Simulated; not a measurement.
Molecular dynamics on a 2×2×2 supercell (16 atoms) of YAs (Fm-3m), relaxed with r2SCAN. Forces come from PBE: Langevin thermostat and barostat (NPT), 100 K, steps of 3 fs. Classical nuclei, no spin polarisation; a few dozen steps show the first response, not equilibrium.

```yaml
crystal:
  lattice:
    - [0.0, 5.8255973159, 5.8255973159]
    - [5.8255973159, 0.0, 5.8255973159]
    - [5.8255973159, 5.8255973159, 0.0]
  atoms:
    - { symbol: "Y", position: [0.25, 0.25, 0.25] }
    - { symbol: As, position: [0.0, 0.0, 0.0] }
    - { symbol: "Y", position: [0.25, 0.25, 0.75] }
    - { symbol: As, position: [0.0, 0.0, 0.5] }
    - { symbol: "Y", position: [0.25, 0.75, 0.25] }
    - { symbol: As, position: [0.0, 0.5, 0.0] }
    - { symbol: "Y", position: [0.25, 0.75, 0.75] }
    - { symbol: As, position: [0.0, 0.5, 0.5] }
    - { symbol: "Y", position: [0.75, 0.25, 0.25] }
    - { symbol: As, position: [0.5, 0.0, 0.0] }
    - { symbol: "Y", position: [0.75, 0.25, 0.75] }
    - { symbol: As, position: [0.5, 0.0, 0.5] }
    - { symbol: "Y", position: [0.75, 0.75, 0.25] }
    - { symbol: As, position: [0.5, 0.5, 0.0] }
    - { symbol: "Y", position: [0.75, 0.75, 0.75] }
    - { symbol: As, position: [0.5, 0.5, 0.5] }
kpoints:
  mp_grid: { grid: [2, 2, 2] }
hamiltonian:
  xc: pbe
scf:
  occupations: { method: fermi_dirac, width: 0.02 }
md:
  ensemble: npt_langevin
  temperature: 100
  timestep: 3.0
  n_steps: 40
  initial_velocities: maxwell_boltzmann
  seed: 3636
```

Command: `dft run input.yaml --threads 4 --pin off --max-ram 3686MiB --backend cpu --events-out ev --progress --plain --runs-dir out`. It took 4.2 min on 4 threads of Arm Neoverse V1, on a shared host; peak host memory 1.7 GiB.

```
step  t (fs)  T (K)  free energy F from step 0 (meV/atom)  kinetic energy (meV/atom)  pressure (GPa)  volume (Å³/atom)  largest force (eV/Å)
   0       0     94                                   0.0                       12.1            0.12             24.71                  0.00
   1       3     95                                   0.1                       12.3            0.12             24.71                  0.07
   2       6    113                                   0.4                       14.6            0.15             24.71                  0.14
   3       9    108                                   0.9                       14.0            0.15             24.71                  0.22
   4      12    112                                   1.6                       14.4            0.15             24.71                  0.29
   5      15     99                                   2.4                       12.8            0.16             24.72                  0.36
   6      18     96                                   3.4                       12.4            0.17             24.72                  0.42
   7      21     94                                   4.6                       12.2            0.16             24.73                  0.47
   8      24     87                                   5.8                       11.2            0.14             24.74                  0.52
   9      27     85                                   7.0                       10.9            0.12             24.75                  0.55
  10      30     75                                   8.3                        9.6            0.10             24.76                  0.58
  11      33     65                                   9.5                        8.4            0.07             24.78                  0.60
  12      36     56                                  10.6                        7.2            0.03             24.80                  0.62
  13      39     46                                  11.5                        6.0           -0.01             24.81                  0.63
  14      42     37                                  12.4                        4.8           -0.04             24.83                  0.65
  15      45     29                                  13.0                        3.7           -0.05             24.83                  0.67
  16      48     27                                  13.5                        3.5           -0.07             24.84                  0.68
  17      51     30                                  13.7                        3.9           -0.09             24.85                  0.69
  18      54     31                                  13.8                        4.0           -0.12             24.86                  0.71
  19      57     38                                  13.7                        4.9           -0.15             24.87                  0.71
  20      60     42                                  13.4                        5.5           -0.18             24.88                  0.72
  21      63     50                                  13.1                        6.4           -0.19             24.88                  0.71
  22      66     61                                  12.7                        7.9           -0.18             24.88                  0.71
  23      69     66                                  12.4                        8.6           -0.17             24.88                  0.71
  24      72     70                                  12.0                        9.0           -0.19             24.88                  0.70
  25      75     67                                  11.5                        8.7           -0.20             24.88                  0.69
  26      78     71                                  11.0                        9.1           -0.19             24.87                  0.68
  27      81     79                                  10.5                       10.2           -0.20             24.87                  0.67
  28      84     95                                   9.9                       12.3           -0.20             24.87                  0.65
  29      87    101                                   9.4                       13.1           -0.19             24.87                  0.63
  30      90    104                                   8.9                       13.5           -0.18             24.86                  0.62
  31      93    108                                   8.4                       14.0           -0.16             24.85                  0.60
  32      96    115                                   8.0                       14.9           -0.13             24.84                  0.59
  33      99    113                                   7.6                       14.6           -0.10             24.82                  0.57
  34     102    120                                   7.3                       15.5           -0.05             24.81                  0.55
  35     105    120                                   7.1                       15.5            0.00             24.79                  0.54
  36     108    128                                   7.0                       16.6            0.06             24.77                  0.54
  37     111    125                                   7.0                       16.2            0.11             24.75                  0.54
  38     114    123                                   7.0                       15.9            0.15             24.74                  0.55
  39     117    132                                   7.2                       17.1            0.20             24.73                  0.56
  40     120    138                                   7.5                       17.8            0.24             24.71                  0.58
```

The temperature starts at 94 K, is lowest at step 16 (27 K, 48 fs) and ends at 138 K. The atoms start on their lattice sites with kinetic energy alone, so much of it first passes into potential energy.

Positions (Å) and forces (eV/Å) at step 40:
```
cell (Å): 0.000 5.826 5.826; 5.826 0.000 5.826; 5.826 5.826 0.000
Y    2.886   2.889   2.889    -0.188   0.105   0.031
As  -0.012   0.003  -0.021     0.023  -0.037   0.139
Y    5.802   5.829   2.966     0.117   0.017  -0.449
As   2.877   2.879   0.002    -0.030   0.075  -0.145
Y    5.782   2.948   5.856     0.160  -0.417  -0.135
As   2.938  -0.017   2.891    -0.311   0.037  -0.018
Y    8.705   5.835   5.795     0.264  -0.327   0.058
As   5.719   2.909   2.900     0.519   0.170   0.101
Y    2.899   5.784   5.795    -0.166   0.080   0.038
As  -0.024   2.929   2.918    -0.110  -0.048   0.027
Y    5.769   8.746   5.836     0.139   0.074  -0.144
As   2.929   5.854   2.877    -0.191  -0.174   0.152
Y    5.821   5.866   8.706     0.050  -0.286   0.316
As   2.898   2.829   5.804    -0.193   0.541   0.077
Y    8.685   8.742   8.717     0.107  -0.047   0.096
As   5.831   5.797   5.841    -0.190   0.238  -0.145
```
